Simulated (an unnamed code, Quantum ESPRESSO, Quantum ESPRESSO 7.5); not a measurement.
## Tuning the work function of Fe(100)

Aim: how a monolayer of each of several elements shifts the work function of Fe(100).

Program: Quantum ESPRESSO 7.5. Level of theory: plane-wave DFT, PBE, GBRV ultrasoft pseudopotentials (geometry by the unnamed code with PAW datasets; geometry under PBE). Results are calculated unless marked as measured.

**Measured values to reproduce.**

“Anisotropic work function of elemental crystals” (2019, arxiv:1902.07811) quotes from earlier work for Fe (clean (100) face): work function (clean (100) face) 4.75 eV.

### 1. Set-up

The cell holds 5 atoms: 5 Fe. Its edges and angles: a = 2.870 Å, b = 2.870 Å, c = 21.740 Å, α = 90.0°, β = 90.0°, γ = 90.0°. It derives from Fe. Vacuum lies along c.

This is the clean slab. Each overlayer is one atom a surface cell, set on the hollow site and held there by symmetry.

### 2. Geometry from the unnamed code, clean face

A relaxation in the unnamed code fixes the structure of this slab for the runs on it.

Contents of input.yaml:

```yaml
crystal:
  lattice:
    - [2.87, 0.0, 0.0]
    - [0.0, 2.87, 0.0]
    - [0.0, 0.0, 21.74]
  atoms:
    - { symbol: Fe, position: [0.0, 0.0, 0.3679852806], spin: 2.5 }
    - { symbol: Fe, position: [0.5, 0.5, 0.4339926403], spin: 2.5 }
    - { symbol: Fe, position: [0.0, 0.0, 0.5], spin: 2.5 }
    - { symbol: Fe, position: [0.5, 0.5, 0.5660073597], spin: 2.5 }
    - { symbol: Fe, position: [0.0, 0.0, 0.6320147194], spin: 2.5 }
magnetization:
  spin_polarized: true
kpoints:
  mp_grid: { grid: [8, 8, 1] }
hamiltonian:
  xc: pbe
scf:
  occupations: { method: fermi_dirac, width: 0.1 }
  convergence: { dr2_threshold: 1.0e-08 }
efield:
  axis: 3
  dipole_correction: true
  ramp_position: 0.97
  ramp_width: 0.04
relax:
  f_tol: 0.01
  constraints: [{ sites: [0, 1, 2] }]
output:
  write_potential: true
  write_density: true
  volumetric_format: npy
```

The run is started by

```bash
> dft run input.yaml --threads 4 --pin off --max-ram 8192MiB --backend cpu --events-out ev --progress --plain --runs-dir out
```

Numbers of over 12 decimals in the logs are rounded to 6 here.

Output:

```text
Engine: dft, aarch64-unknown-linux-gnu
Pseudopotentials: kind: paw
Pseudopotential: Fe, paw, valence charge 16, recommended cutoff 420 eV (normal), Fe.paw
Functional definition: PBE
  parameter kappa = 0.804
  parameter beta = 0.066725
  exchange = pbe_x(kappa = kappa, mu = beta*pi^2/3)
  correlation = pbe_c(beta = beta)
Crystal: 5 atoms, lattice volume = 179.070 Å³
Basis set: ecut = 420 eV, 3509 PW (Γ), exchange–correlation on 40×40×300 points (8 copies of the dense FFT grid, shifted against one another)
Bands: 56, of which v1, the nominal top of the filled ones, is band 40 counted from 1 (39 counted from 0)
Symmetry: 8 space group operations
k-points: 15 of 64
Non-local potential: Fe, projectors of the file, l = 0: 3, l = 1: 2, l = 2: 3, l = 3: 1
PAW form: soft (Blöchl's): semilocal exchange-correlation on the pseudo side does not see the compensation charge
PAW one-centre angular grid: Fe, 590 points (default); XC on 64 Gauss nodes
Initial density: superposition of atomic densities (neutral atoms: chi_scale 0, normalization atom)
Starting moments: Σ|m| = 12.5 μB on 5 of 5 sites
Initial wavefunctions: pseudopotential atomic-orbital guess
Functional: x = pbe(κ = 0.804, μ = 0.219515), c = pbe(β = 0.066725)
SCF iter   1: F=—  HF=-22399.022872 eV  |F-HF|=—  |Δ(HF+E_count)|=         —  Δρ=4.56e-2 (↑1.88e-2 ↓4.56e-2)  dr2=1.36e1  dr2_m=1.13e0  M=12.625 μB ∫|m|=12.755 μB  β_m=1.00  ethr=3.10e-3  p=0.000 e·Å  D=5.21e-8 V/Å  ΔV_dip=-0.00 eV  dr2_dipole=3.78e-7  V_vac-E_F(+/−)=7.33/7.33 eV  ⟨swp⟩=10.2  Hψ=8417  notcnv=0  defer=25
Mixer restart at iter 1: flushing history
efield: sawtooth ramp at fractional position 0.9700 (set: `efield.ramp_position`, or a place that a band, a saddle search or an elastic batch's reference lends), width 0.0400; the density the first Hamiltonian is built on has a dipole p = 0.000 e·Å; the dipole correction subtracts the counter field D = 5.21e-8 V/Å, which shifts the + side's vacuum level by -0.00 eV against the − side's; the planar-averaged density in the ramp window peaks in size at 5.8e-6 e/Å³
preconditioner: auto → LDOS  [metal: Δε(μ)=0.028 eV  Ē_g=6.364 eV  σ=0.100 eV  W_gap=0.07  n_scr=44 (ndim 8)  ℏωp=17.5 eV  f_vac=0.579  D(μ)=7.08/eV (n_scr^D=62)]
spin=Collinear: LDOS preconditioning applied to the charge; magnetization (m = ρ↑ − ρ↓) channel mixes plain (no charge-response kernel on spin).
SCF iter   2: F=—  HF=-22397.234544 eV  |F-HF|=—  |Δ(HF+E_count)|=    1.79e0  Δρ=1.38e-2 (↑1.38e-2 ↓1.13e-2)  dr2=2.35e0  dr2_m=1.29e-1  M=12.864 μB ∫|m|=13.241 μB  β_m=0.36  ethr=3.10e-3  p=0.000 e·Å  D=4.93e-5 V/Å  ΔV_dip=-0.00 eV  dr2_dipole=7.41e-6  V_vac-E_F(+/−)=5.69/5.69 eV  ⟨swp⟩=3.2  Hψ=3122  notcnv=0  defer=69
density mixer auto → msr1: a metal under ldos (density of states about μ 2.83 of a free-electron gas's, 44 screened modes)
SCF iter   3: F=—  HF=-22398.646019 eV  |F-HF|=—  |Δ(HF+E_count)|=    1.41e0  Δρ=6.99e-3 (↑6.99e-3 ↓4.62e-3)  dr2=1.91e-1  dr2_m=2.71e-2  M=12.906 μB ∫|m|=13.400 μB  β_m=0.46  ethr=2.94e-3  p=0.000 e·Å  D=6.59e-5 V/Å  ΔV_dip=-0.00 eV  dr2_dipole=8.73e-6  V_vac-E_F(+/−)=4.57/4.58 eV  ⟨swp⟩=2.6  Hψ=2463  notcnv=0  defer=73
SCF iter   4: F=—  HF=-22399.653156 eV  |F-HF|=—  |Δ(HF+E_count)|=         —  Δρ=7.90e-3 (↑7.90e-3 ↓6.49e-3)  dr2=3.79e-2  dr2_m=7.42e-2  M=13.306 μB ∫|m|=13.866 μB  β_m=0.46  ethr=2.39e-4  p=0.000 e·Å  D=6.56e-5 V/Å  ΔV_dip=-0.00 eV  dr2_dipole=1.70e-6  V_vac-E_F(+/−)=3.99/3.99 eV  ⟨swp⟩=3.4  Hψ=3251  notcnv=0  defer=73
SCF iter   5: F=—  HF=-22399.846255 eV  |F-HF|=—  |Δ(HF+E_count)|=   1.93e-1  Δρ=3.65e-3 (↑3.65e-3 ↓2.95e-3)  dr2=1.36e-2  dr2_m=1.56e-2  M=13.286 μB ∫|m|=13.871 μB  β_m=0.63  ethr=4.74e-5  p=0.000 e·Å  D=5.98e-5 V/Å  ΔV_dip=-0.00 eV  dr2_dipole=2.62e-7  V_vac-E_F(+/−)=3.80/3.81 eV  ⟨swp⟩=2.9  Hψ=3616  notcnv=0  defer=72
SCF iter   6: F=—  HF=-22399.879782 eV  |F-HF|=—  |Δ(HF+E_count)|=   3.35e-2  Δρ=2.17e-3 (↑2.17e-3 ↓1.60e-3)  dr2=5.33e-3  dr2_m=4.60e-3  M=13.340 μB ∫|m|=13.928 μB  β_m=0.73  ethr=1.69e-5  p=0.000 e·Å  D=2.39e-5 V/Å  ΔV_dip=-0.00 eV  dr2_dipole=1.78e-8  V_vac-E_F(+/−)=3.85/3.85 eV  ⟨swp⟩=2.5  Hψ=3245  notcnv=0  defer=72
SCF iter   7: F=—  HF=-22399.880300 eV  |F-HF|=—  |Δ(HF+E_count)|=   5.19e-4  Δρ=5.15e-4 (↑5.15e-4 ↓4.26e-4)  dr2=5.63e-4  dr2_m=1.85e-4  M=13.332 μB ∫|m|=13.926 μB  β_m=0.77  ethr=6.66e-6  p=0.000 e·Å  D=8.87e-6 V/Å  ΔV_dip=-0.00 eV  dr2_dipole=5.67e-9  V_vac-E_F(+/−)=3.84/3.84 eV  ⟨swp⟩=2.1  Hψ=2803  notcnv=0  defer=72
SCF iter   8: F=—  HF=-22399.880757 eV  |F-HF|=—  |Δ(HF+E_count)|=   4.57e-4  Δρ=2.18e-4 (↑2.10e-4 ↓2.18e-4)  dr2=1.81e-4  dr2_m=1.50e-5  M=13.335 μB ∫|m|=13.932 μB  β_m=0.72  ethr=7.04e-7  p=0.000 e·Å  D=4.42e-6 V/Å  ΔV_dip=-0.00 eV  dr2_dipole=9.63e-11  V_vac-E_F(+/−)=3.84/3.84 eV  ⟨swp⟩=3.6  Hψ=3593  notcnv=0  defer=72
SCF iter   9: F=—  HF=-22399.880782 eV  |F-HF|=—  |Δ(HF+E_count)|=   2.45e-5  Δρ=8.86e-5 (↑8.86e-5 ↓8.30e-5)  dr2=3.05e-5  dr2_m=6.38e-6  M=13.338 μB ∫|m|=13.935 μB  β_m=0.86  ethr=2.26e-7  p=0.000 e·Å  D=3.42e-6 V/Å  ΔV_dip=-0.00 eV  dr2_dipole=2.65e-9  V_vac-E_F(+/−)=3.84/3.84 eV  ⟨swp⟩=2.2  Hψ=2760  notcnv=0  defer=73
SCF iter  10: F=—  HF=-22399.880802 eV  |F-HF|=—  |Δ(HF+E_count)|=   2.02e-5  Δρ=5.95e-5 (↑5.95e-5 ↓2.38e-5)  dr2=8.25e-6  dr2_m=1.08e-6  M=13.339 μB ∫|m|=13.935 μB  β_m=0.77  ethr=3.81e-8  p=0.000 e·Å  D=6.77e-7 V/Å  ΔV_dip=-0.00 eV  dr2_dipole=1.62e-9  V_vac-E_F(+/−)=3.85/3.85 eV  ⟨swp⟩=2.1  Hψ=2760  notcnv=0  defer=75
SCF iter  11: F=—  HF=-22399.880801 eV  |F-HF|=—  |Δ(HF+E_count)|=   1.33e-6  Δρ=3.67e-5 (↑3.67e-5 ↓2.30e-5)  dr2=3.16e-6  dr2_m=5.00e-7  M=13.339 μB ∫|m|=13.936 μB  β_m=0.68  ethr=1.03e-8  p=0.000 e·Å  D=1.38e-6 V/Å  ΔV_dip=-0.00 eV  dr2_dipole=1.17e-9  V_vac-E_F(+/−)=3.85/3.85 eV  ⟨swp⟩=2.3  Hψ=2818  notcnv=0  defer=74
SCF iter  12: F=—  HF=-22399.880800 eV  |F-HF|=—  |Δ(HF+E_count)|=   3.25e-7  Δρ=5.78e-6 (↑4.56e-6 ↓5.78e-6)  dr2=5.91e-8  dr2_m=3.19e-8  M=13.339 μB ∫|m|=13.936 μB  β_m=0.84  ethr=3.95e-9  p=0.000 e·Å  D=4.14e-7 V/Å  ΔV_dip=-0.00 eV  dr2_dipole=7.21e-11  V_vac-E_F(+/−)=3.85/3.85 eV  ⟨swp⟩=2.6  Hψ=2727  notcnv=0  defer=75
SCF iter  13: F=—  HF=-22399.880800 eV  |F-HF|=—  |Δ(HF+E_count)|=   8.62e-8  Δρ=2.90e-6 (↑2.90e-6 ↓1.91e-6)  dr2=3.17e-8  dr2_m=1.95e-9  M=13.339 μB ∫|m|=13.936 μB  β_m=0.74  ethr=7.38e-11  p=0.000 e·Å  D=8.25e-7 V/Å  ΔV_dip=-0.00 eV  dr2_dipole=4.69e-11  V_vac-E_F(+/−)=3.85/3.85 eV  ⟨swp⟩=3.1  Hψ=3303  notcnv=0  defer=75
[...]
SCF 3 converged in 11 iterations: F = -22399.900211 eV  dr2 = 5.34e-9
relax step   3: F+E_penalty+E_count = -22399.90021094 eV  Δ(F+E_penalty+E_count) = -5.429e-3 eV  max|allowed force component| = 1.400e-2 eV/Å  Δτ_max = 0.0414 Å  (11 SCF iters, accepted)
SCF iter   1: F=—  HF=-22399.900231 eV  |F-HF|=—  |Δ(HF+E_count)|=         —  Δρ=1.38e-4 (↑1.31e-4 ↓1.38e-4)  dr2=1.89e-5  dr2_m=2.60e-5  M=13.261 μB ∫|m|=13.833 μB  β_m=1.00  ethr=2.88e-7  p=-0.001 e·Å  D=-1.01e-3 V/Å  ΔV_dip=0.02 eV  dr2_dipole=1.58e-6  V_vac-E_F(+/−)=3.87/3.85 eV  ⟨swp⟩=3.0  Hψ=3354  notcnv=0  defer=78
efield: sawtooth ramp at fractional position 0.9700 (set: `efield.ramp_position`, or a place that a band, a saddle search or an elastic batch's reference lends), width 0.0400; the density the first Hamiltonian is built on has a dipole p = -0.001 e·Å; the dipole correction subtracts the counter field D = -1.01e-3 V/Å, which shifts the + side's vacuum level by +0.02 eV against the − side's; the planar-averaged density in the ramp window peaks in size at 1.6e-5 e/Å³
preconditioner: auto → LDOS  [metal: Δε(μ)=0.011 eV  Ē_g=5.885 eV  σ=0.100 eV  W_gap=0.03  n_scr=10 (ndim 8)  ℏωp=17.5 eV  f_vac=0.596  D(μ)=5.50/eV (n_scr^D=44)]
spin=Collinear: LDOS preconditioning applied to the charge; magnetization (m = ρ↑ − ρ↓) channel mixes plain (no charge-response kernel on spin).
SCF iter   2: F=—  HF=-22399.900226 eV  |F-HF|=—  |Δ(HF+E_count)|=   4.68e-6  Δρ=2.85e-5 (↑2.77e-5 ↓2.85e-5)  dr2=8.31e-6  dr2_m=1.12e-7  M=13.261 μB ∫|m|=13.833 μB  β_m=0.32  ethr=2.37e-8  p=-0.001 e·Å  D=-1.02e-3 V/Å  ΔV_dip=0.02 eV  dr2_dipole=2.42e-6  V_vac-E_F(+/−)=3.87/3.85 eV  ⟨swp⟩=2.1  Hψ=2852  notcnv=0  defer=78
density mixer auto → msr1: a metal under ldos (density of states about μ 2.51 of a free-electron gas's, 44 screened modes)
SCF iter   3: F=—  HF=-22399.900227 eV  |F-HF|=—  |Δ(HF+E_count)|=   4.42e-7  Δρ=2.19e-5 (↑2.19e-5 ↓1.51e-5)  dr2=3.81e-6  dr2_m=1.23e-7  M=13.261 μB ∫|m|=13.833 μB  β_m=0.60  ethr=1.04e-8  p=-0.001 e·Å  D=-1.02e-3 V/Å  ΔV_dip=0.02 eV  dr2_dipole=1.02e-6  V_vac-E_F(+/−)=3.87/3.85 eV  ⟨swp⟩=1.1  Hψ=1695  notcnv=0  defer=78
SCF iter   4: F=—  HF=-22399.900228 eV  |F-HF|=—  |Δ(HF+E_count)|=   1.32e-6  Δρ=1.27e-5 (↑1.27e-5 ↓7.86e-6)  dr2=5.28e-7  dr2_m=1.28e-7  M=13.261 μB ∫|m|=13.833 μB  β_m=0.79  ethr=4.77e-9  p=-0.001 e·Å  D=-9.88e-4 V/Å  ΔV_dip=0.02 eV  dr2_dipole=1.14e-7  V_vac-E_F(+/−)=3.87/3.85 eV  ⟨swp⟩=2.1  Hψ=2170  notcnv=0  defer=78
SCF iter   5: F=—  HF=-22399.900228 eV  |F-HF|=—  |Δ(HF+E_count)|=   4.08e-7  Δρ=9.10e-6 (↑9.10e-6 ↓5.32e-6)  dr2=2.98e-7  dr2_m=3.40e-8  M=13.261 μB ∫|m|=13.833 μB  β_m=0.69  ethr=6.60e-10  p=-0.001 e·Å  D=-9.68e-4 V/Å  ΔV_dip=0.02 eV  dr2_dipole=4.56e-8  V_vac-E_F(+/−)=3.87/3.85 eV  ⟨swp⟩=2.2  Hψ=2910  notcnv=0  defer=78
SCF iter   6: F=—  HF=-22399.900228 eV  |F-HF|=—  |Δ(HF+E_count)|=   3.03e-8  Δρ=2.50e-6 (↑2.50e-6 ↓1.80e-6)  dr2=2.09e-8  dr2_m=3.07e-9  M=13.261 μB ∫|m|=13.833 μB  β_m=0.64  ethr=3.72e-10  p=-0.001 e·Å  D=-9.60e-4 V/Å  ΔV_dip=0.02 eV  dr2_dipole=1.44e-9  V_vac-E_F(+/−)=3.87/3.85 eV  ⟨swp⟩=2.5  Hψ=2852  notcnv=0  defer=78
SCF iter   7: F=—  HF=-22399.900228 eV  |F-HF|=—  |Δ(HF+E_count)|=  2.69e-10  Δρ=1.23e-6 (↑1.23e-6 ↓5.54e-7)  dr2=1.59e-9  dr2_m=1.05e-9  M=13.261 μB ∫|m|=13.833 μB  β_m=0.63  ethr=2.61e-11  p=-0.001 e·Å  D=-9.59e-4 V/Å  ΔV_dip=0.02 eV  dr2_dipole=4.58e-11  V_vac-E_F(+/−)=3.87/3.85 eV  ⟨swp⟩=2.5  Hψ=3076  notcnv=0  defer=78
SCF iter   8: F=-22399.900228 eV  HF=-22399.900228 eV  |F-HF|=2.22e-9  |Δ(HF+E_count)|=   1.34e-9  Δρ=6.87e-7 (↑5.56e-7 ↓6.87e-7)  dr2=2.69e-9  dr2_m=4.36e-11  M=13.261 μB ∫|m|=13.833 μB  ethr=1.99e-12  p=-0.001 e·Å  D=-9.59e-4 V/Å  ΔV_dip=0.02 eV  dr2_dipole=3.05e-12  V_vac-E_F(+/−)=3.87/3.85 eV  ⟨swp⟩=6.2  Hψ=9452  notcnv=0
SCF 4 converged in 8 iterations: F = -22399.900228 eV  dr2 = 2.69e-9
relax step   4: F+E_penalty+E_count = -22399.90022821 eV  Δ(F+E_penalty+E_count) = -1.726e-5 eV  max|allowed force component| = 5.820e-5 eV/Å  Δτ_max = 0.0021 Å  (8 SCF iters, accepted)
NSCF: frozen V_eff on 15 k-points
the band table was solved once a step of the walk had ended and its energy, with any forces and stress, was formed, with the checks that follow a solve (8749 applications of the Hamiltonian). They found nothing against the state; the energy, forces and stress were not computed again (output.eigenvalues in the input reference)
WARN: The output density's exchange-correlation potential varies sharply where the density is thin. Do not read a vacuum level from v_tot or v_xc, or from such a field of the output density. On a cell that repeats whose density bears no net charge and no dipole along the vacuum's axis use v_es (v_loc + v_h of the components); under efield.dipole_correction with no amplitude use v_es + v_field, which holds any externa [...]
SCF converged after 8 iterations
Magnetization: 13.2610 μB (46.6305 up, 33.3695 down)
Absolute magnetization: 13.8338 μB (∫|ρ↑−ρ↓|, with the PAW one-centre terms)
Spin contamination: 0.2293 ħ² per cell (⟨S²⟩ above its minimum at these occupations)
Per-site moments (μB) at R_I (Å): [(2.971563, 1.025266), (2.395069, 1.025266), (2.522909, 1.025266), (2.316430, 1.005420), (2.923244, 1.005420)]
Free energy (F): -22399.900228 eV
Harris-Foulkes:  -22399.900228 eV  (|F-HF|=2.22e-9)
Internal energy: -22399.718882 eV  (E = F + TS)
E sigma→0 (E₀):  -22399.809555 eV
Entropy (-TS):   -0.181346 eV (-36.269 meV/atom)
Fermi energy:    3.434482 eV
Dipole field:    D = -0.000957 V/Å  (p = -0.000947 e·Å, saw-weighted, corrected)
Work function:   Φ+ = 3.8702 eV   Φ− = 3.8494 eV
Levels:          The Fermi level and band energies are counted from a zero that moves with the ramp; work functions are not
--- Per-component energies (eV) ---
  E_band       = -2270.225259
  E_kinetic    = 1739.525086
  E_local      = -127476.468899  (includes V_loc(G=0)·N_el)
  E_nonlocal   = 1108.793538
  E_hartree    = 62308.484130
  E_xc         = -581.942234
  E_vxc        = -748.760688  (∫ρ·V_xc dr)
  E_paw        = -6841.350560  (= ΣΔE_a)
  E_vpaw       = -1510.302600  (= ΣTr[D̂ρ^β])
  E_aug_tail   = 0.003972  (compensation charges beyond the density's cutoff)
  E_efield     = 0.000000  (sawtooth field / dipole correction)
  E_vefield    = 0.015434  (∫n·V_field dr)
  E_ewald      = 47343.236084
  E_smearing   = -0.181346  (= −TS)
  E_closure    = -0.000000  (closes the sum)
  Σ components = -22399.900228   (vs F -22399.900228, Δ=0.00e0)
--- Forces (eV/Å), atoms counted from 1 ---
  atom   1  Fe     0.00000000     0.00000000     0.45100156
  atom   2  Fe    -0.00000000     0.00000000    -0.36551200
  atom   3  Fe    -0.00000000     0.00000000    -0.08544378
  atom   4  Fe     0.00000000     0.00000000    -0.00005820
  atom   5  Fe    -0.00000000     0.00000000    -0.00000018
  max |Σ_I F_I| component: 1.26e-5 eV/Å
--- Band table (eV; the first three rows and the last of 30) ---
  k-point 0 ↑: bands = [... 36 lower, 1.3125, 1.4142, 1.5277, 1.8715, 2.0051, 2.0784, 2.0784, 2.4759, ... 12 higher]
  k-point 1 ↑: bands = [... 36 lower, 1.5414, 1.5882, 1.6045, 1.7974, 2.0327, 2.0508, 2.3952, 2.4428, ... 12 higher]
  k-point 2 ↑: bands = [... 36 lower, 1.6361, 1.7570, 1.8112, 2.0250, 2.0507, 2.1422, 2.2817, 2.4914, ... 12 higher]
  k-point 14 ↓: bands = [... 36 lower, 4.7901, 5.1368, 5.2306, 5.2724, 5.2757, 5.3526, 5.3804, 5.4195, ... 12 higher]
--- Relaxed structure (4 steps of the walk, 4 accepted, 0 SCFs on fresh bases) ---
  F+E_penalty+E_count = -22399.90022821 eV   max|allowed force component| = 5.820e-5 eV/Å
  atoms:
    - { symbol: Fe, position: [0.0, 0.0, 0.3679852806] }
    - { symbol: Fe, position: [0.5, 0.5, 0.433993] }
    - { symbol: Fe, position: [0.0, 0.0, 0.500000] }
    - { symbol: Fe, position: [0.5, 0.5, 0.566155] }
    - { symbol: Fe, position: [0, 0.0, 0.628251] }
```

It took 35 s on 4 threads of Arm Neoverse V2, shared host; peak memory 0.6 GiB.

The steps of the relaxation:

```csv
step,energy less that of the first step (eV),largest force component (eV/Å)
1,0.0000,0.4445
2,-0.0140,0.2414
3,-0.0194,0.0140
4,-0.0194,0.0001
```

Forces are held to the 8 operations that the run works with; a distortion that breaks them can't arise in this run.

The atoms that moved most (Å):

```csv
atom,dx,dy,dz,length
Fe5,0.000,0.000,-0.082,0.082
```

The relaxed structure:

```xyz
5
Lattice="2.8700 0.0000 0.0000 0.0000 2.8700 0.0000 0.0000 0.0000 21.7400" Properties=species:S:1:pos:R:3
Fe    0.0000    0.0000    8.0000
Fe    1.4350    1.4350    9.4350
Fe    0.0000    0.0000   10.8700
Fe    1.4350    1.4350   12.3082
Fe    0.0000    0.0000   13.6582
```

The relaxation lowers the energy by 4 meV an atom. Held were the atoms numbered 1, 2 and 3; the forces quoted are those on the free ones.

Read from the output:

```
free energy                     : -22399.9002 eV
energy at zero smearing         : -22399.8096 eV
smearing term TS                : 0.1813 eV
Fermi energy                    : 3.434 eV
magnetization                   : 13.26 μB
absolute magnetization          : 13.83 μB
site moments                    : 2.972, 2.395, 2.523, 2.316, 2.923 μB
symmetry operations             : 8
work function of the upper face : 3.870 eV
work function of the lower face : 3.849 eV
dipole along the normal         : -9.47e-4 e·Å
```

[end of part 1 of 8]

[Logs are printed without paths, hosts, clocks, repeated set-up lines and the standing remarks that a program may print on its own settings, such as how far it seeks lower states.]

[Hosts, paths, dates, database ids (printed as entryN), source tags and the programs' standing remarks are cut or masked in the printed files.]

[Maps of the electrostatic potential energy from the unnamed code leave out the sawtooth potential of an applied field or a dipole correction, so their vacuum need not be flat; planar profiles and work functions include it.]
